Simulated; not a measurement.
**MoSe₂: the gap under strain, fitted and tested**

Plane-wave DFT, PBE+D3(BJ), scalar-relativistic PAW potentials, cutoff 420 eV, no spin-orbit coupling; no spin polarisation. MoSe₂ in space group P6_3/mmc. Biaxial strain in the a-b plane; c and atoms relaxed (conventional cell); Kohn–Sham gaps sought over the whole zone.

```tsv
strain (%)	space group	gap (eV)
-4.5	P6_3/mmc	0.721
-3.0	P6_3/mmc	0.824
-1.5	P6_3/mmc	0.781
+0.0	P6_3/mmc	0.739
+1.5	P6_3/mmc	0.705
+3.0	P6_3/mmc	0.655
+4.5	P6_3/mmc	?
```

Question: Fit the given gaps and predict the missing one.

Answer: Next to zero the slopes are -28 meV per % on the compressed side and -23 on the stretched side. No break shows at zero, so all given rows go into a parabola: E_g = 0.762 -0.0226 ε -0.00579 ε² eV (ε in %; scatter 24 meV). At +4.5 % this gives 0.543 eV; the run gave 0.439 eV, 104 meV away. The fit is poor: the slope drops sharply near -3.0 and +3.0 %, the mark of another band or valley taking over an edge, which one smooth curve can't follow.

Cost: about 4.6 core-minutes for the runs cited.